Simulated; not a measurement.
# TiSi: the effect of functional

The system is TiSi.

```
CELL_PARAMETERS angstrom
1.82821 -2.13165 0.00000
1.82821 2.13165 0.00000
0.00000 0.00000 3.82913
ATOMIC_POSITIONS crystal
Ti 0.50000 0.50000 0.00000
Si 0.00000 0.00000 0.50000
```

The cell comes from a database or a generator and needn't be the stable form of this composition.

The cell isn't the ideal one: volume scaled by 1.02.

Alike in all runs:

| Quantity | Value |
| --- | --- |
| Program | unnamed code |
| Task | single point |
| Potentials or basis | all-electron LAPW, scalar-relativistic |
| Cutoff | 236 eV (chosen from the basis error) |
| Basis error allowed | 0.001 eV/atom |
| k mesh | 10 × 10 × 7 |
| Occupations | fermi-dirac, width 0.05 eV |
| Spin | no spin polarisation |

```csv
functional,pressure (GPa)
LDA,-10.2
PBEsol,?
r2SCAN,-4.4
```

Task: What does the run with functional PBEsol give?

Result: Pressure -6.8 GPa.

Wall times with 2 atoms in the input: LDA single point, 11 s; PBEsol single point, 11 s; r2SCAN single point, 15 s. They ran on one thread of Intel Xeon Platinum 8488C (Sapphire Rapids). Each time covers all that its run computed. The hosts were shared, and the program was a development build.
